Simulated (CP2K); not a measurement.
CdF2:

```xyz
3
Lattice="3.8099 0.0000 0.0000 1.9049 3.2995 0.0000 1.9049 1.0998 3.1108" Properties=species:S:1:pos:R:3 pbc="T T T"
Cd    0.0000    0.0000    0.0000
F     5.7148    3.2995    2.3331
F     1.9049    1.0998    0.7777
```

| Item | Value |
| --- | --- |
| Program | CP2K 2026.2 |
| Task | relaxation of cell and atoms |
| Functional | PBE |
| Potentials or basis | POTENTIAL_UZH Cd GTH-PBE-q12, F GTH-PBE-q7; TZVP-MOLOPT-PBE-GTH basis |
| Density cutoff | 14966 eV |
| k mesh | 7 × 7 × 7 |
| Occupations | fermi-dirac, width 0.05 eV |
| Spin | no spin polarisation |

At the start: pressure 6.5 GPa; volume 13.03 Å³/atom.

How do energy, volume and symmetry change on relaxing?

Over 6 steps the energy falls by 15.2 meV/atom and the volume is 13.84 Å³/atom (+6.2 %); space group R-3m (No. 166, to 0.05 Å).

The path:
| step | energy change (eV) | largest force (eV/Å) | volume (Å³) |
| --- | --- | --- | --- |
| 1 | 0.0000 | 0.0120 | 39.10 |
| 2 | -0.0065 | 0.0112 | 39.27 |
| 3 | -0.0453 | 0.0132 | 41.29 |
| 4 | -0.0456 | 0.0134 | 41.51 |
| 5 | -0.0456 | 0.0132 | 41.53 |
| 6 | -0.0456 | 0.0132 | 41.53 |

Final structure:
```cif
data_structure
_symmetry_space_group_name_H-M 'P 1'
_symmetry_Int_Tables_number 1
_cell_length_a 3.8703
_cell_length_b 3.8705
_cell_length_c 3.8706
_cell_angle_alpha 60.688
_cell_angle_beta 60.518
_cell_angle_gamma 60.517
_cell_volume 41.53
loop_
_atom_site_label
_atom_site_type_symbol
_atom_site_fract_x
_atom_site_fract_y
_atom_site_fract_z
_atom_site_occupancy
Cd1 Cd 0.00000 0.00000 0.00000 1
F1 F 0.75000 0.75000 0.75000 1
F2 F 0.25000 0.25000 0.25000 1
```

Caveat: the basis of atomic orbitals isn't converged, which shifts pressures, moduli and gaps; the run breaks the cell's symmetry a little.

Run time: the PBE cell relaxation behind this (3 atoms in its input) took 3.3 min of wall time on one thread of Arm Neoverse V2. Launch command: `OMP_NUM_THREADS=1 cp2k.psmp -i cdf2_vcrelax.inp -o cdf2_vcrelax.out`. The host was shared with other jobs, which can slow a run.
